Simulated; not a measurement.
Simulated. Plane-wave DFT: natural occupations of the f shells on orthogonalised atomic orbitals at the end of the run, rising, by spin; atoms or cell relaxed as the task says.

```
cell
1.0
    -2.5779   -4.4651    0.0000
     5.1558    0.0000    0.0000
     0.0000    0.0000   10.3544
Li Pr Sr Al F
2 1 1 2 12
Direct
  0.3333 0.6658 0.2597
  0.6667 0.3342 0.7403
  0.0000 0.0000 0.0000
  0.0000 0.0000 0.5000
  0.6656 0.3328 0.2481
  0.3344 0.6672 0.7519
  0.9593 0.3366 0.1387
  0.3574 0.9716 0.6566
  0.0293 0.3863 0.6566
  0.6152 0.6442 0.6561
  0.3848 0.3558 0.3439
  0.6592 0.6203 0.1395
  0.3758 0.0379 0.1390
  0.9707 0.6137 0.3434
  0.3408 0.3797 0.8605
  0.6426 0.0284 0.3434
  0.0407 0.6634 0.8613
  0.6242 0.9621 0.8610
```

Starting moments (μB): Pr 1; others 0.

- cell charge: 2 e
- spin: collinear
- scf start: searched state
- lower state search: off
- functional: PBE
- wave cutoff: 420 eV
- k mesh: 3, 3, 2
- k shift: 0, 0, 0.5 mesh steps
- gaussian smearing: 0.02 eV
- task: relax atoms

Problem. How are the f shells occupied at the end?

Solution. 

```json
{"shell atom": "3", "shell element": "Pr", "shell spin": "up", "shell occupation 1 (e)": "0.05", "shell occupation 2 (e)": "0.06", "shell occupation 3 (e)": "0.06", "shell occupation 4 (e)": "0.15", "shell occupation 5 (e)": "0.16", "shell occupation 6 (e)": "0.16", "shell occupation 7 (e)": "0.98"}
{"shell atom": "3", "shell element": "Pr", "shell spin": "down", "shell occupation 1 (e)": "0", "shell occupation 2 (e)": "0.04", "shell occupation 3 (e)": "0.05", "shell occupation 4 (e)": "0.05", "shell occupation 5 (e)": "0.1", "shell occupation 6 (e)": "0.11", "shell occupation 7 (e)": "0.11"}
```

Caveats: 4f shell without a U, which puts 4f levels too near the Fermi level; occupations loosely converged; open f or d shells may hold a state above the lowest; the supercell is small; a known weakness of the program can leave open 4f or 5f shells on a higher state.

Timing: 5 timed runs behind this took 0.99 s to 3.5 min of wall time each (median 32 s), on 8 threads of Arm Neoverse V1. Of these: PBE single point (18 atoms), 0.99 s; PBE cell relaxation (18 atoms), 32 s; PBE relaxation (18 atoms), 35 s; PBE phonon run, 3.5 min. Launch command: `dft run input.yaml --threads 8 --pin off --max-ram 14336MiB --backend cpu --events-out ev --progress --plain --runs-dir out`. This isn't a like-for-like benchmark. The hosts were shared, and the program was a development build.
